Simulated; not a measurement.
# W: equation of state with r2SCAN+U

W:

```
W
1.0
    -1.58234    1.58234    1.58234
     1.58234   -1.58234    1.58234
     1.58234    1.58234   -1.58234
W
1
Direct
  0.00000 0.00000 0.00000
```

| Quantity | Value |
| --- | --- |
| Program | unnamed code |
| Task | equation of state |
| Functional | r2SCAN |
| Potentials or basis | all-electron LAPW, scalar-relativistic |
| Basis error allowed | 0.001 eV/atom |
| k mesh | 12 × 12 × 12 |
| Occupations | gaussian, width 0.05 eV |
| Spin | collinear spin, ferromagnetic start |
| Starting moments | [0.5] μB |
| Hubbard terms | W d U = 1 eV |
| Start of the occupations | auto |
| Double counting | fll |
| Hubbard projectors | ortho-atomic |

The equilibrium volume is 15.96 Å³/atom, the bulk modulus is 312 GPa and the pressure derivative of the bulk modulus is 2.9.

Energy against volume, from the lowest point:
```tsv
volume (Å³/atom)	energy (meV/atom)
14.897	75.02
15.214	35.65
15.531	11.08
15.848	0.00
16.165	1.62
16.482	14.99
16.798	38.99
```

All runs of the series together: 3.2 min on 1 thread of Intel(R) Xeon(R) 6975P-C (Granite Rapids), on a shared host.

Caveat: U is the effective U less J, on atomic orbitals that reach past the spheres; the U is typed as a test and isn't derived for this compound; the starting moments weren't kept. Zero-point motion and thermal expansion aren't in these numbers.
